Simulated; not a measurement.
# Thermal properties of SiTe2 from its phonons

Level of theory: DFT PBE, scalar-relativistic, plane waves, PAW. Cutoff 420 eV, 12×12×8 k-points (Γ-centred), Fermi-Dirac smearing of 0.15 eV. No spin polarisation. Phonons by linear response, acoustic sum rule imposed.

The cell, relaxed at this level:
```xyz
3
Lattice="3.8008 0.0000 0.0000 -1.9004 3.2915 0.0000 0.0000 0.0000 7.3061" Properties=species:S:1:pos:R:3 pbc="T T T"
Si    0.0000    0.0000    0.0000
Te    0.0000    2.1944    5.6772
Te    1.9004    1.0972    1.6289
```

It was relaxed at this level from a Materials Project cell. In a metal, frequencies and elastic constants depend on the k mesh and the smearing, soft modes and shear constants most. Some empty bands missed the eigensolver's threshold. Spin–orbit coupling is left out, which matters for heavy elements. The q mesh is coarse, so values between its points are rough. No dispersion correction is applied, so modes and constants that involve weak contacts between layers, chains or molecules come out too soft.

Force constants from linear response on a 2×2×1 q mesh, interpolated to a fine mesh.

Phonon density of states, in bins of 5 cm⁻¹:
bin centre (cm⁻¹), share of modes (%) and a bar:
```
      2.5        0.1 #
      7.5        0.4 ##
     12.5        0.5 ##
     17.5        0.7 ###
     22.5        0.8 ####
     27.5        1.0 ####
     32.5        1.1 #####
     37.5        1.3 ######
     42.5        1.6 #######
     47.5        2.0 #########
     52.5        2.6 ############
     57.5        5.1 #######################
     62.5        3.2 ##############
     67.5        1.6 #######
     72.5        1.5 #######
     77.5        6.1 ############################
     82.5        6.6 ##############################
     87.5        4.9 ######################
     92.5        5.4 ########################
     97.5        1.3 ######
    102.5        3.3 ###############
    107.5        5.2 ########################
    112.5        2.8 #############
    117.5        2.9 #############
    122.5        1.8 ########
    127.5        1.3 ######
    132.5        1.0 ####
    137.5        0.4 ##
    142.5        0.0
    147.5        0.0
    152.5        0.0
    157.5        0.0
    162.5        0.0
    167.5        0.0
    172.5        0.0
    177.5        0.0
    182.5        0.0
    187.5        0.0
    192.5        0.0
    197.5        1.1 #####
    202.5        1.7 ########
    207.5        2.3 ##########
    212.5        3.5 ################
    217.5        3.8 #################
    222.5        1.4 ######
    227.5        1.3 ######
    232.5        1.4 ######
    237.5        1.9 #########
    242.5        2.1 #########
    247.5        1.4 ######
    252.5        0.4 ##
    257.5        0.0
    262.5        0.7 ###
    267.5        2.0 #########
    272.5        2.4 ###########
    277.5        1.8 ########
    282.5        1.5 #######
    287.5        1.4 ######
    292.5        1.0 ####
    297.5        0.3 #
```

Q: How much zero-point energy does an atom carry?

A: 24.9 meV.

Q: How large are the vibrational entropy and heat capacity at 300 K?

A: S = 5.00 k_B and C_V = 2.86 k_B per atom, 95 % of the Dulong–Petit value.

Q: Tabulate them against temperature.

A:
```
T (K)  F_vib (meV/atom)  S (k_B/atom)  C_V (k_B/atom)
  100              16.8          2.14            2.18
  200              -9.7          3.86            2.72
  300             -48.1          5.00            2.86
  400             -94.9          5.83            2.92
  500            -148.1          6.49            2.95
  600            -206.4          7.02            2.96
  700            -268.9          7.48            2.97
  800            -335.2          7.88            2.98
  900            -404.6          8.23            2.98
 1000            -476.9          8.54            2.98
```

Timing: a run of the PBE phonon calculation behind this took 10 min (wall time) on one thread of Intel Xeon Platinum 8259CL (Skylake/Cascade Lake), with a peak memory of 1.7 GiB. The command was `dft run input.yaml --threads 1 --pin off --max-ram 2560MiB --backend cpu --events-out ev --progress --plain --runs-dir out`. The host was shared with other jobs. The program was a development build.
